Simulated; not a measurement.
CaB2H4O6: checking a database structure before trusting its electric field gradients

The cell is a COD entry, atoms as given.

```
Ca B H O
1.0
     5.01300   -4.77900    0.00000
     5.01300    4.77900    0.00000
    -0.10151    0.00000    4.43884
Ca B H O
2 4 8 12
Direct
  0.20806 0.79194 0.25000
  0.79194 0.20806 0.75000
  0.27672 0.13912 0.80750
  0.86088 0.72328 0.69250
  0.72328 0.86088 0.19250
  0.13912 0.27672 0.30750
  0.94600 0.45200 0.20200
  0.54800 0.05400 0.29800
  0.05400 0.54800 0.79800
  0.45200 0.94600 0.70200
  0.58000 0.64600 0.35500
  0.35400 0.42000 0.14500
  0.42000 0.35400 0.64500
  0.64600 0.58000 0.85500
  0.44236 0.27320 0.80020
  0.72680 0.55764 0.69980
  0.55764 0.72680 0.19980
  0.27320 0.44236 0.30020
  0.34236 0.94204 0.70350
  0.05796 0.65764 0.79650
  0.65764 0.05796 0.29650
  0.94204 0.34236 0.20350
  0.21446 0.11818 0.11810
  0.88182 0.78554 0.38190
  0.78554 0.88182 0.88190
  0.11818 0.21446 0.61810
```

Sites (sets of like atoms) are named by element and the number of their first atom in this list.

All values are calculated (DFT, PBE, plane waves and PAW, scalar-relativistic, 420 eV cutoff, Γ-centred 4×4×6 k-points, Fermi–Dirac smearing 0.02 eV), not measured.

Question: Do the atoms and the cell lie near the calculated equilibrium?

Answer: No. The largest force is 22 eV/Å, on atom 10 (H: 1 O at 0.76 Å; also 1 O at 2.30 Å), and the pressure is 24.2 GPa, with principal stresses up to 33 GPa in size. Bonds to hydrogen as short as 0.76 Å are the usual result of locating hydrogen with X-rays, and they can account for much of this: hydrogen has to be relaxed before the gradients can be taken for those of the compound.

Timing: the run behind this (26 atoms in its input) took 47 s of wall time on one thread of Arm Neoverse V2, with a peak memory of 0.71 GiB. Command: `dft run input.yaml --threads 1 --pin off --max-ram 3072MiB --backend cpu --events-out ev --progress --plain --runs-dir out`. The host was shared with other jobs. The program was a development build.
